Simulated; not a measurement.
Runs of the program on BN. It takes space group F-43m (No. 216, cubic). Conventional cell: a = 3.626 Å, b = 3.626 Å, c = 3.626 Å, α = 90.00°, β = 90.00°, γ = 90.00°. N (site symmetry -43m) is surrounded by 4 B at 1.57 Å. B (site symmetry -43m) has 4 N at 1.57 Å as nearest neighbours. The cell is a database's computed one.

```tsv
task	level	potentials or basis	cell	k mesh	cutoff (eV)	basis error allowed	gap on the mesh (eV)	pressure (GPa)	relaxed volume (Å³/atom)
relaxation of cell and atoms	revPBE+D4	all-electron LAPW, scalar-relativistic	relaxed	13 × 13 × 13	-	0.001 eV/atom	(a)	0.0	5.81
band structure	revPBE	all-electron LAPW, scalar-relativistic	as given	13 × 13 × 13	445	0.001 eV/atom	(b)	4.0	-
relaxation of cell and atoms	PBEsol	all-electron LAPW, scalar-relativistic	relaxed	13 × 13 × 13	-	0.001 eV/atom	4.37	0.0	5.86
single point	HSE06	all-electron PAW datasets made for the crystal	as given	10 × 10 × 10	580	-	5.77	-9.5	-
single point	PBE0	all-electron PAW datasets made for the crystal	as given	10 × 10 × 10	580	-	6.53	-9.5	-
band structure	r2SCAN	all-electron LAPW, scalar-relativistic	as given	13 × 13 × 13	446	0.001 eV/atom	5.05	-5.1	-
```

Alike in all rows: no spin polarisation; smearing fermi-dirac 0.05 eV.

Q: Estimate the missing entries.

A: (a) 4.58; (b) 4.55.

Caveats: an odd mesh through Γ misses points on the zone boundary, where band edges often lie (some runs).

The runs don't all hold the same shells in valence.

Runs at the PBE level aren't shown here.

Wall-clock times with 2 atoms in the input, where recorded: r2SCAN band structure, 9.9 s; revPBE band structure, 10 s; PBEsol cell relaxation, 22 s; revPBE+D4 cell relaxation, 28 s. They ran on one thread of Arm Neoverse V1 or Intel Xeon Platinum 8488C (Sapphire Rapids). This isn't a like-for-like benchmark. The hosts were shared, and the program was a development build.
